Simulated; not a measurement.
## Review of an SCF result for Fe3N

Fe3N is taken as a measured crystal structure (space group P6_322), 8 atoms in the cell. Source: COD entry 1011217; the sample's temperature and pressure aren't taken into account, and it need not be the stable phase.

These are results of a development build ahead of 0.2.0, DFT, PBE, PAW, plane waves, scalar-relativistic, not measurements.

```yaml
crystal:
  lattice:
    - [4.66800148, 0.0, 0.0]
    - [-2.33400074, 4.04260787, 0.0]
    - [0.0, 0.0, 4.362]
  atoms:
    - { symbol: Fe, position: [0.3333, 0.0, 0.0], spin: 4.0 }
    - { symbol: Fe, position: [0.0, 0.3333, 0.0], spin: 4.0 }
    - { symbol: Fe, position: [0.6667, 0.6667, 0.0], spin: -4.0 }
    - { symbol: Fe, position: [0.0, 0.6667, 0.5], spin: -4.0 }
    - { symbol: Fe, position: [0.6667, 0.0, 0.5], spin: -4.0 }
    - { symbol: Fe, position: [0.3333, 0.3333, 0.5], spin: 4.0 }
    - { symbol: "N", position: [0.33333333, 0.66666667, 0.75] }
    - { symbol: "N", position: [0.66666667, 0.33333333, 0.25] }
magnetization:
  spin_polarized: true
hamiltonian:
  xc: pbe
  pseudopotentials: { kind: paw }
basis:
  ecutwfc: 420
kpoints:
  mp_grid: { grid: [5, 5, 5] }
scf:
  occupations: { method: gaussian, width: 0.02 }
  lower_state_search: "off"
output:
  forces: true
  stress: true
```

Time: 64 s on 2 threads of Arm Neoverse V1, on a shared host, peak memory 0.61 GiB.

The end of the output:

```
SCF converged after 22 iterations
Magnetization: 0.0001 μB (53.0000 up, 53.0000 down)
Absolute magnetization: 11.9419 μB (∫|ρ↑−ρ↓|, with the PAW one-centre terms)
Spin contamination: 5.0918 ħ² per cell (⟨S²⟩ above its minimum at these occupations)
Per-site moments (μB) at R_I (Å): [(1.6428, 0.7838), (1.6428, 0.7838), (-1.8993, 0.7838), (-1.6428, 0.7838), (-1.6428, 0.7838), (1.8993, 0.7838), (-1.2084e-6, 0.7838), (-1.2084e-6, 0.7838)]
Free energy (F): -27650.568694 eV
Harris-Foulkes:  -27650.568694 eV  (|F-HF|=5.81e-8)
Internal energy: -27650.566990 eV  (E = F + TS)
E sigma→0 (E₀):  -27650.567842 eV
Entropy (-TS):   -0.001704 eV (-0.213 meV/atom)
Fermi energy:    17.641423 eV
--- Forces (eV/Å), atoms counted from 1 ---
  atom   1  Fe    -0.44635204     0.15670464    -0.27764622
  atom   2  Fe     0.35888622    -0.30819988     0.27764622
  atom   3  Fe     0.16441807     0.28478045     0.00000000
  atom   4  Fe    -0.35891812     0.30819552     0.27761841
  atom   5  Fe     0.44636422    -0.15673445    -0.27761841
  atom   6  Fe    -0.16439005    -0.28473192    -0.00000000
  atom   7  N     -0.11484850     0.06627294     0.00003771
  atom   8  N      0.11481830    -0.06632525    -0.00003771
--- Stress (GPa, compression-positive) ---
       -6.586340       1.401346       0.000141
        1.401346      -4.968204      -0.000081
        0.000138      -0.000079      -1.670980
  P = ⅓ Tr σ = -4.4085 GPa (-44.085 kbar)
```

Site moments are taken inside atomic spheres and don't add up to the total.

Problem. Would you trust this as the ground state? If a lower solution is known, describe it.

Solution. No. A state 105 meV/atom (0.840 eV per cell) lower exists in this cell: ferromagnetic, site moments Fe1 1.93, Fe2 1.93, Fe3 1.93, Fe4 1.93, Fe5 1.93, Fe6 1.93 μB, total 12.13 μB per cell, no gap on the k-mesh. It was reached from: parallel moments, default search for lower states [Fe1 4.00, Fe2 4.00, Fe3 4.00, Fe4 4.00, Fe5 4.00, Fe6 4.00 μB]; the moments in brackets, symmetry off, plain SCF [Fe1 4.00, Fe2 4.00, Fe3 4.00, Fe4 4.00, Fe5 4.00, Fe6 4.00 μB]. The wrong state matters: the pressure is -3.9 GPa there against -4.4 GPa here, and forces differ by up to 0.40 eV/Å (largest force 0.20 there, 0.55 eV/Å here). Orders that need a larger cell or non-collinear spins weren't tried. Sign patterns typed on Fe1 Fe2 Fe3 Fe4 Fe5 Fe6: ++++++, ++-++-, ++---+, +-+--+, 0+0000; other orders that fit weren't typed.
